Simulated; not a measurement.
NaAlSi

```
CELL_PARAMETERS angstrom
4.13500 0.00000 0.00000
0.00000 4.13500 0.00000
0.00000 0.00000 7.37900
ATOMIC_POSITIONS crystal
Na 0.50000 0.00000 0.62200
Na 0.00000 0.50000 0.37800
Al 0.00000 0.00000 0.00000
Al 0.50000 0.50000 0.00000
Si 0.50000 0.00000 0.22300
Si 0.00000 0.50000 0.77700
```

Atoms are numbered in the order listed.

The cell is COD entry 7221265, as deposited and not checked against the literature; nothing was relaxed.

Levels of theory: DFT, PBE, all-electron LAPW, scalar-relativistic; DFT, PBE, PAW with the program's default frozen-core files, scalar-relativistic.

For LAPW: a Γ-centred 8×8×5 k mesh, Fermi–Dirac smearing of 0.03 eV, basis error target 1 meV/atom, no spin polarisation. PAW takes a cutoff of 420 eV at this cell. The runs share mesh, smearing and spin set-up. Values come from LAPW unless marked.

| Item | Value |
| --- | --- |
| Stress xx, yy, zz (compression positive) | -0.96, -0.96, -2.53 GPa |
| Volume per atom | 141.9 bohr³ |

**Question.** Give the computed value. Band gap.

**Answer.** None at this level of theory (metallic, semimetallic, or a small gap that the functional closes).

**Question.** Predict this quantity. Bader charges (from the PAW run).

**Answer.** Na1 +0.78, Al3 +1.38, Si5 -2.16 e.

**Question.** Löwdin charges (with 0.17 e of the cell spilling out of the atomic basis, so their sizes and signs hang on that basis): what does the calculation give?

**Answer.** Na1 0.65, Al3 0.11, Si5 -0.67 e.

**Question.** Largest force: what does the calculation give?

**Answer.** 0.996 eV/Å on Si5.

**Question.** Density of states at the Fermi level (0.2 eV bin): what does the calculation give?

**Answer.** 0.66 states/eV per cell.

**Question.** Predict this quantity. Pressure at this cell.

**Answer.** -14.8 kbar.

Cost: of two timed runs behind this (inputs of 6 atoms), the shorter took 24 s of wall time and the longer 28 s, on 2 threads of Arm Neoverse V2. Launch command: `dft run input.yaml --threads 2 --pin off --max-ram 6144MiB --backend cpu --events-out ev --progress --plain --runs-dir out`. The hosts were shared with other jobs. The program was a development build.
